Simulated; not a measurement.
# Generalised stacking fault in Al₂O₃

Method: DFT r2SCAN, scalar-relativistic, plane waves, PAW. Cutoff 500 eV, Γ-centred 6×6×3 k-points, Gaussian smearing of 0.05 eV. No spin polarisation. Energies are free energies at this smearing, counted from the undisturbed cell; pressure is positive in compression.

Zero of the scan (relaxed at this level; this form isn't the usual structure):

```yaml
crystal:
  lattice:
    - [-4.80185, 0.00000, 0.00000]
    - [-2.40092, -4.15852, 0.00000]
    - [-2.40092, -1.38617, 8.93689]
  atoms:
    - { symbol: Al, position: [0.50000, 0.50000, 0.18115] }
    - { symbol: Al, position: [0.00000, 0.00000, 0.68115] }
    - { symbol: Al, position: [0.25000, 0.25000, 0.93115] }
    - { symbol: Al, position: [0.75000, 0.75000, 0.43115] }
    - { symbol: Al, position: [0.15337, 0.15337, 0.22103] }
    - { symbol: Al, position: [0.65337, 0.65337, 0.72103] }
    - { symbol: Al, position: [0.34663, 0.34663, 0.64127] }
    - { symbol: Al, position: [0.84663, 0.84663, 0.14127] }
    - { symbol: O, position: [0.99539, 0.60833, 0.79341] }
    - { symbol: O, position: [0.49539, 0.10833, 0.29341] }
    - { symbol: O, position: [0.89167, 0.21598, 0.06889] }
    - { symbol: O, position: [0.39167, 0.71598, 0.56889] }
    - { symbol: O, position: [0.21598, 0.50461, 0.06889] }
    - { symbol: O, position: [0.71598, 0.00461, 0.56889] }
    - { symbol: O, position: [0.28402, 0.99539, 0.79341] }
    - { symbol: O, position: [0.78402, 0.49539, 0.29341] }
    - { symbol: O, position: [0.60833, 0.28402, 0.79341] }
    - { symbol: O, position: [0.10833, 0.78402, 0.29341] }
    - { symbol: O, position: [0.50461, 0.89167, 0.06889] }
    - { symbol: O, position: [0.00461, 0.39167, 0.56889] }
```

The cut lies on the cell's a–b face, a (0 0 -1) plane (indices in the standard cell, whose axes needn't be the Cartesian ones shown) of area 19.97 Å², between layers 1.23 Å apart. Vector c is tilted by f times 1·a + 0·b (length 4.802 Å) with the atoms' Cartesian places fixed: one unrelaxed fault a cell.

```tsv
f	γ (mJ/m²)
0.0000	0
0.1000	943
0.2000	4669
0.3000	8503
0.4000	6440
0.6000	2532
0.8000	1303
```

Cost: 7 runs of about 12 core-minutes in all, on Intel Xeon Platinum 8375C (Ice Lake) (shared hosts).